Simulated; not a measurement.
**CrSBr: which magnetic state is lowest?**

Level of theory: DFT PBE, scalar-relativistic, plane waves, PAW.

```
Cr S Br
1.0
     3.54046    0.00000    0.00000
     0.00000    4.75547    0.00000
     0.00000    0.00000    8.39404
Cr S Br
2 2 2
Direct
  0.50000 0.00000 0.87874
  0.00000 0.50000 0.12126
  0.50000 0.50000 0.92950
  0.00000 0.00000 0.07050
  0.00000 0.00000 0.66596
  0.50000 0.50000 0.33404
```

```
plane-wave cutoff                               : 420 eV
Γ-centred k-mesh                                : 10×8×4
occupation rule                                 : Gaussian smearing, 0.02 eV
list of starting moments (μB, in atom order)    : 3 3 0 0 0 0
check for lower electronic states after the SCF : on
```

Each order was relaxed in cell and atoms. Site moments are spin moments in atom-centred spheres that scale with the neighbour distance. The states are those that the runs reached from these starts; a lower one can exist. No antiferromagnetic start is among these.

**Question.** Order the starts by the energy of the state that they reach, lowest first.
A. no spin
B. ferromagnetic

**Answer.** B (0.00 meV/atom), A (382 meV/atom).

| start | ends | energy above lowest (meV/atom) | site moments (μB) | gap on mesh (eV) | volume (Å³/atom) |
| --- | --- | --- | --- | --- | --- |
| no spin | non-magnetic | 382 | none over 0.05 | metal | 21.81 |
| ferromagnetic | ferromagnetic | 0.00 | Cr +2.71 (×2), S -0.10 (×2) | 0.45 | 25.71 |

Cost: 2 runs of about 15 core-minutes in all, on Arm Neoverse V2 (shared hosts).